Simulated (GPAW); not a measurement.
Here is a GPAW 26.7.0 calculation.

Contents of run.py:

```python
from ase import Atoms
from ase.calculators.mixing import SumCalculator
from ase.filters import FrechetCellFilter
from ase.io import write
from ase.optimize import LBFGS
from ase.units import GPa
from dftd4.ase import DFTD4
from gpaw import GPAW, PW, setup_paths

setup_paths.insert(0, '.')

atoms = Atoms(['W', 'C'],
              cell=[[2.9065, 0.0, 0.0],
                    [-1.45325, 2.5171028361, 0.0],
                    [0.0, 0.0, 2.8366]],
              scaled_positions=[[0.0, 0.0, 0.0],
                                [0.6666666667, 0.3333333333, 0.5]],
              pbc=True)

calc = GPAW(mode=PW(800),
            xc='BLYP',
            kpts={'size': (10, 10, 9), 'gamma': True},
            occupations={'name': 'fermi-dirac', 'width': 0.05},
            nbands=19,
            convergence={'density': 1e-05, 'forces': 0.0001},
            eigensolver='davidson',
            maxiter=150,
            txt='gpaw.txt')
atoms.calc = SumCalculator([calc, DFTD4(method='blyp')])
opt = LBFGS(FrechetCellFilter(atoms, scalar_pressure=-2 * GPa), trajectory='relax.traj', logfile='-')
done = opt.run(fmax=0.02, steps=100)
calc.write('gs.gpw')
write('result.traj', atoms)
print('Converged:', done)
print('Cell:', atoms.cell.cellpar().round(4))
print('Volume:', round(atoms.get_volume(), 4))
print(atoms.get_scaled_positions().round(5))
```

Potentials or basis: PAW data sets generated in the run's folder for this functional, pw.

Launch:

```sh
$ gpaw-setup -f BLYP C W
$ OMP_NUM_THREADS=1 python run.py
```

Question: What does it give for the relaxed volume?

Answer: 10.48 Å³/atom.

Question: Estimate the space group after relaxing (to 0.05 Å).

Answer: P-6m2 (No. 187).

Question: What does it give for the dispersion energy per atom?

Answer: -0.925 eV.

Final structure:
```cif
data_structure
_symmetry_space_group_name_H-M 'P 1'
_symmetry_Int_Tables_number 1
_cell_length_a 2.9192
_cell_length_b 2.9192
_cell_length_c 2.8402
_cell_angle_alpha 90.000
_cell_angle_beta 90.000
_cell_angle_gamma 120.000
_cell_volume 20.96
loop_
_atom_site_label
_atom_site_type_symbol
_atom_site_fract_x
_atom_site_fract_y
_atom_site_fract_z
_atom_site_occupancy
W1 W 0.00000 0.00000 0.00000 1
C1 C 0.66667 0.33333 0.50000 1
```

Caveat: the real-space grid changes only in steps as the cell moves; pairwise dispersion overbinds metals, which lowers pressure and volume. Zero-point motion and thermal expansion aren't in these numbers.

Cost: the BLYP+D4 cell relaxation behind this (2 atoms in its input) took 2.1 min (wall time) on one thread of Arm Neoverse V2. The host was shared with other jobs.
